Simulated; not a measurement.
# GaIr: further runs on the relaxed cell

An exercise on one series of results from a longer session: the logs are not shown, and one member is left open.

Computed with an electronic-structure code (DFT PBEsol, scalar-relativistic, plane waves, PAW, unless a step's input says otherwise).

1 further run of the same task is left out (set aside as unsound or not needed).

**The system as given**

Symmetry: Pm-3m, No. 221, cubic system. The conventional cell has a = 3.020 Å, b = 3.020 Å, c = 3.020 Å, α = 90.00°, β = 90.00°, γ = 90.00°. Ga (site symmetry m-3m) is surrounded by 8 Ir at 2.61 Å. Ir (site symmetry m-3m) has 8 Ga at 2.61 Å as nearest neighbours.

Coordinates:

```xyz
2
Lattice="3.0195 0.0000 0.0000 0.0000 3.0195 0.0000 0.0000 0.0000 3.0195" Properties=species:S:1:pos:R:3 pbc="T T T"
Ga    0.0000    0.0000    0.0000
Ir    1.5098    1.5098    1.5098
```

This cell was relaxed beforehand with the same method: volume 13.77 Å³/atom, gap on the mesh none (metal).

Set-up of the first run:

Input file input.yaml:

```yaml
crystal:
  lattice:
    - [3.0195082339, 0.0, 0.0]
    - [0.0, 3.0195082339, 0.0]
    - [0.0, 0.0, 3.0195082339]
  atoms:
    - { symbol: Ga, position: [0.0, 0.0, 0.0] }
    - { symbol: Ir, position: [0.5, 0.5, 0.5] }
basis:
  ecutwfc: 420
kpoints:
  mp_grid: { grid: [14, 14, 14] }
  band_path:
    path:
      - [[0.0, 0.0, 0.0], [0.0, 0.5, 0.0], [0.5, 0.5, 0.0], [0.0, 0.0, 0.0], [0.5, 0.5, 0.5], [0.0, 0.5, 0.0]]
      - [[0.5, 0.5, 0.5], [0.5, 0.5, 0.0]]
    npoints: 14
hamiltonian:
  xc: pbesol
scf:
  occupations: { method: gaussian, width: 0.1 }
  n_extra_bands: 6
output:
  forces: true
  stress: true
  eigenvalues: true
  populations: true
  dos: { projected: true, de: 0.02, nscf_kmesh: { grid: [21, 21, 21] } }
  bader: true
  write_density: true
  write_potential: true
  elf: true
  volumetric_format: npy
```

Run with:

```
$ dft run input.yaml --threads 1 --pin off --max-ram 2560MiB --backend cpu --events-out ev --progress --plain --runs-dir out
```

Among the steps run: Electronic structure at the relaxed geometry; Volume × 0.97; The cell scaled to 1.03 of its volume; Point at V/V0 = 0.94; Volume × 1.06.

One table of the session follows, with a row left open; its other results are not shown here.

It belongs to the step «Fit of the equation of state». 

| volume (Å³/atom) | energy above the lowest point (meV/atom) | pressure (GPa) |
| --- | --- | --- |
| 12.939 | 42.6 | 17.62 |
| 13.352 | ? | ? |
| 13.765 | 0.0 | -0.01 |
| 14.178 | 9.0 | -6.72 |
| 14.591 | 33.8 | -12.31 |

Estimate the missing values for volume (Å³/atom) = 13.352.

Worked estimate for «energy above the lowest point (meV/atom)». A straight line through the neighbours (12.939, 42.6) and (13.765, 0.0) gives 42.6 + (0.0 − 42.6) × (13.352 − 12.939) / (13.765 − 12.939) = 21.3; a parabola fitted to 3 rows on both sides gives 11.2.

**Answer.** energy above the lowest point (meV/atom): 10.0; pressure (GPa): 8.03. In «energy above the lowest point (meV/atom)» the line misses by +11.3 and the parabola by +1.2.

Wall time of the runs with 2 atoms in the input, where recorded: PBEsol single point (5 runs), 3 to 24 s each; PBEsol cell relaxation, 21 s. They ran on one thread of Arm Neoverse V1. This isn't a like-for-like benchmark. The hosts were shared, so the times are rough. The program was a development build.
